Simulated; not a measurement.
Re on a W site in WS$_{2}$

All numbers below come from DFT PBE+D3(BJ), scalar-relativistic, plane waves, PAW. (420 eV cutoff, 2×2×2 k-mesh, Gaussian smearing of 0.01 eV, collinear spin)

Host crystal, relaxed:

```cif
data_structure
_symmetry_space_group_name_H-M 'P 1'
_symmetry_Int_Tables_number 1
_cell_length_a 3.1597
_cell_length_b 3.1597
_cell_length_c 16.9395
_cell_angle_alpha 90.000
_cell_angle_beta 90.000
_cell_angle_gamma 120.000
_cell_volume 146.46
loop_
_atom_site_label
_atom_site_type_symbol
_atom_site_fract_x
_atom_site_fract_y
_atom_site_fract_z
_atom_site_occupancy
W1 W 0.33333 0.66667 0.00000 1
S1 S 0.66667 0.33333 0.90696 1
S2 S 0.66667 0.33333 0.09304 1
```

Supercell of 48 atoms, rows in host cell vectors: 0 -4 0; 4 4 0; 0 0 1. Atoms relax at the host's cell, keeping the symmetry that the supercell leaves at the site. The cell is small, so energies carry finite-size errors of tenths of an eV. The host's Kohn–Sham gap is 1.92 eV. Atoms are taken from and returned to the elements' standard states.

Spin-orbit coupling is left out, which matters for the bands and energies of heavy elements. Starting moments were lost in some runs.

Defect: Re on a W site at (0.333, 0.667, 0.000) of the host cell.

(1) What is the formation energy of the neutral defect?

(2) Does the neutral defect carry a moment, and how do its surroundings relax?

Results:

(1) 2.00 eV.

(2) It changes the cell's moment by 1.00 μB. The nearest neighbours before are 6 S at 2.41 Å; after relaxation the atoms near the site are 6 S at 2.39 Å; the largest move is 0.02 Å.

Wall time of the runs with 48 atoms in the input, where recorded: PBE+D3(BJ) single point, 68 s on 4 threads of Arm Neoverse V1; PBE+D3(BJ) relaxation (3 runs), 6.1 to 7.7 min each on 4 threads of Intel Xeon Platinum 8488C (Sapphire Rapids). Launch command: `dft run input.yaml --threads 4 --pin off --max-ram 10240MiB --backend cpu --events-out ev --progress --plain --runs-dir out`. This isn't a like-for-like benchmark. The machines were shared, and the program was a development build.
